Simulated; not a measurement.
# WN2 (P-6m2): convergence test of the k-point mesh

How fine a k-point mesh does WN2 (P-6m2) need? Aim: a convergence test of the k-point mesh, for WN2 (P-6m2), run from a script.

All numbers are computed with the Python package of the program. Level of theory: DFT PBE, plane waves, PAW.

### Step 1. Starting point

It takes space group P-6m2 (No. 187, hexagonal). Conventional cell: a = 2.916 Å, b = 2.916 Å, c = 3.901 Å, α = 90.00°, β = 90.00°, γ = 120.00°. W (site symmetry -6m2) is surrounded by 6 N at 2.09 Å. N (site symmetry 3m) is surrounded by 1 N at 1.42 Å.

No structure file is read: the coordinates are typed or built in the script.

### Step 2. Script

kconv_wn2.py reads:

```python
# -*- coding: utf-8 -*-
"""k-point test for WN2."""

import argparse

import dft as az
import matplotlib.pyplot as plt

parser = argparse.ArgumentParser(description="k-point test for WN2.")
parser.add_argument("--occupations", default="fixed", help="how the bands are filled")
parser.add_argument("--cutoff", type=float, default=320.0, help="plane-wave cutoff (eV)")
parser.add_argument("--tolerance", type=float, default=1e-05, help="SCF tolerance (eV)")
parser.add_argument("--max-scf", type=int, required=True, help="most SCF iterations")
parser.add_argument("--xc", required=True, help="exchange-correlation functional")
args = parser.parse_args()


def main():
    xtal = (
        az.Lattice.of((2.916412, 0.0, 0.0), (-1.458206, 2.525687, 0.0), (0.0, 0.0, 3.901109))
        .atom("W", (2 / 3, 1 / 3, 0.5))
        .atom("N", (0.0, 0.0, 0.818249))
        .atom("N", (0.0, 0.0, 0.181751))
    )

    model = (
        xtal.calculation()
        .occupations(args.occupations)
        .basis(args.cutoff, density_ratio=4)
        .scf(tolerance=args.tolerance, max_iterations=args.max_scf)
        .functional(args.xc)
    )

    rows = []
    for value in [(3, 3, 2), (4, 4, 3), (5, 5, 4), (7, 7, 5), (9, 9, 6), (11, 11, 7)]:
        r = model.kpoints(mesh=value).run().report
        rows.append((value, r["free_energy_ev"] / len(r["lattice"]["sites"]), r["n_iterations"], r["n_kpoints"]))

    print("        mesh   F/atom (eV)    iterations      k-points")
    for row in rows:
        print(f"{str(row[0]):>12s}  {row[1]:12.5f}  {row[2]:12d}  {row[3]:12d}")

    # differences from the last row
    for row in rows[:-1]:
        shift = 1000 * (row[1] - rows[-1][1])
        print(f"{row[0]}: {shift:+.2f} meV/atom" + ("  (within 5 meV)" if abs(shift) < 5 else ""))
    plt.figure(figsize=(4.5, 3))
    plt.plot([str(row[0]) for row in rows], [1000 * (row[1] - rows[-1][1]) for row in rows], "o-")
    plt.xlabel("mesh")
    plt.ylabel("F - F(last) (meV/atom)")
    plt.tight_layout()
    plt.savefig("kconv.png", dpi=100)


if __name__ == "__main__":
    main()
```

### Step 3. Launch

Launch:

```console
python kconv_wn2.py --max-scf 200 --xc pbe
```

Standard output:

```text
DeckWarning: basis.ecutwfc = 320 eV is below the records' recommended 420 eV, and the density's cutoff is lower with it unless basis.ecutrho_ratio is high enough to keep the records' density cutoff: compare with a run at a higher cutoff
DeckWarning: basis.ecutrho_ratio = 4 (ecutrho = 1280 eV) is below the records' recommended 1680 eV
        mesh   F/atom (eV)    iterations      k-points
   (3, 3, 2)   -3717.66746             6             6
   (4, 4, 3)   -3717.75661             6             8
   (5, 5, 4)   -3717.76903             6            15
   (7, 7, 5)   -3717.76603             6            24
   (9, 9, 6)   -3717.76657             6            48
 (11, 11, 7)   -3717.76717             6            64
(3, 3, 2): +99.71 meV/atom
(4, 4, 3): +10.55 meV/atom
(5, 5, 4): -1.86 meV/atom  (within 5 meV)
(7, 7, 5): +1.13 meV/atom  (within 5 meV)
(9, 9, 6): +0.60 meV/atom  (within 5 meV)
```

(Warnings from the package without file and line.)

It took 5.4 s on 1 thread of Arm Neoverse V1, shared host; peak memory 0.38 GiB.

### Step 4. The runs side by side

One row for each of the 6 runs:

```
run       k mesh  energy from run 6 (meV/atom)  gap on the mesh (eV)  SCF cycles  CPU time (s)
  1    [3, 3, 2]                         99.71                  1.22           6          0.33
  2    [4, 4, 3]                         10.55                  2.41           6          0.25
  3    [5, 5, 4]                         -1.86                  1.86           6          0.38
  4    [7, 7, 5]                          1.13                  1.74           6          0.56
  5    [9, 9, 6]                          0.60                  1.27           6             1
  6  [11, 11, 7]                          0.00                  1.40           6           1.4
```

### Step 5. Outcome

| quantity | value |
| --- | --- |
| runs compared | 6 |
| last run but one, from the last | +0.60 meV/atom |
| within 5 meV/atom of the last run from | [5, 5, 4] |

In words: Runs 1, 2, 3, 4, 5, 6: each has a cutoff under the recommended one, so what rests on them isn't a property of the system. From 5×5×4 on it stays within 5 meV an atom of the value at 11×11×7; the first row (3×3×2) is off by 99.7 meV and the last but one by 0.60 meV. It goes up and down, since the sum over k-points isn't variational. Caveats:
- The cutoff lies under the one recommended for these potentials.
- No spin polarisation was allowed.
- Spin-orbit coupling, which matters for elements this heavy, is left out.
- This cell is a computed structure, which may not be the phase found in nature.
- Shifts are counted from the finest mesh, which is itself no proven limit.
